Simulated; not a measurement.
GaCl3 on a (111) slab of InSb (F-43m (No. 216)), 4 planes, outer planes In (top) and Sb (bottom), 1 a cell of 74.2 Å², relaxed and still whole (its atoms last):

```xyz
20
Lattice="9.2586 0.0000 0.0000 -4.6293 8.0182 0.0000 0.0000 0.0000 22.7248" Properties=species:S:1:pos:R:3 pbc="T T T"
Sb    4.6293    0.0000    8.0000
Sb    2.3147    4.0091    8.0000
Sb    0.0000    0.0000    8.0000
Sb   -2.3147    4.0091    8.0000
In   -2.3147    6.6819    8.9450
In    0.0000    2.6727    8.9450
In    2.3147    6.6819    8.9450
In    4.6293    2.6727    8.9450
Sb    2.2741    6.6155   11.8811
Sb    4.6293    2.6727   11.9516
Sb   -2.2369    6.6799   11.8811
Sb   -0.0372    2.7410   11.8811
In    0.0000    5.3455   12.9491
In    2.2606    1.3507   12.6563
In    4.6687    5.3851   12.6563
In    6.9586    1.2824   12.6563
Ga    0.0000    5.3455   15.6376
Cl    0.1823    7.4845   16.0874
Cl    1.7613    4.1181   16.0874
Cl   -1.9436    4.4338   16.0874
```

Level of theory: DFT PBE+D3(BJ), scalar-relativistic, plane waves, PAW. Cutoff 420 eV; k points 3×3×1 on the computed 20-atom cell (Γ-centred); Gaussian smearing, width 0.10 eV; no spin polarisation. The cell repeats along c with a dipole correction in the vacuum.

It binds with 1.07 eV a molecule against the clean slab and the free molecule (no zero-point or thermal terms); its shortest contact is Ga–In 2.69 Å. Take first-order desorption with no barrier to adsorption, no reaction on the face and an assumed prefactor of 10^13 s⁻¹.

**Question.** How long does a molecule stay at 573 K?

**Answer.** τ = ν⁻¹·exp(E/k_BT) with k_BT = 0.0494 eV: E/k_BT = 21.7, so τ ≈ 3×10^-4 s. At about one hit a site a second (10⁻⁶ mbar) the coverage is near τ × 1 s⁻¹, so a layer needs roughly 4×10^-3 mbar.

**Question.** Where does its peak lie in a desorption experiment heated at 2 K/s?

**Answer.** The peak obeys E/(k_B·T_p²) = (ν/β)·exp(−E/k_BT_p). Solving gives T_p ≈ 391 K (E/k_BT_p = 31.8). An error of 0.1 eV in E moves it by about 37 K, and larger molecules have larger prefactors, which lowers it.

**Question.** Is this physisorption or chemisorption?

**Answer.** The tightest contact, Ga–In 2.69 Å, is 1.02 times the sum of covalent radii, and deformation and lateral interaction add up to +0.37 eV. This is chemisorption.

The clean reference is an ideal cut relaxed in this small cell. Real faces with dangling bonds reconstruct or are passivated, and a lower clean face would weaken the binding, shorten τ and lower T_p.

The molecule may also break up before it leaves, which wasn't tried.

Wall times, where recorded: PBE+D3(BJ) cell relaxation (2 atoms), 9.5 s; PBE+D3(BJ) single point (3 runs, 4 to 20 atoms), 8.4 to 42 s each; PBE+D3(BJ) relaxation (3 runs, 4 to 20 atoms), 24 s to 17 min each. They ran on 4 threads of various Arm Neoverse and Intel Xeon processors. Launch command of the longest: `dft run input.yaml --threads 4 --pin off --max-ram 10240MiB --backend cpu --events-out ev --progress --plain --runs-dir out`. The times give a sense of scale, and aren't a controlled comparison. The hosts were shared with other jobs. The program was a development build.
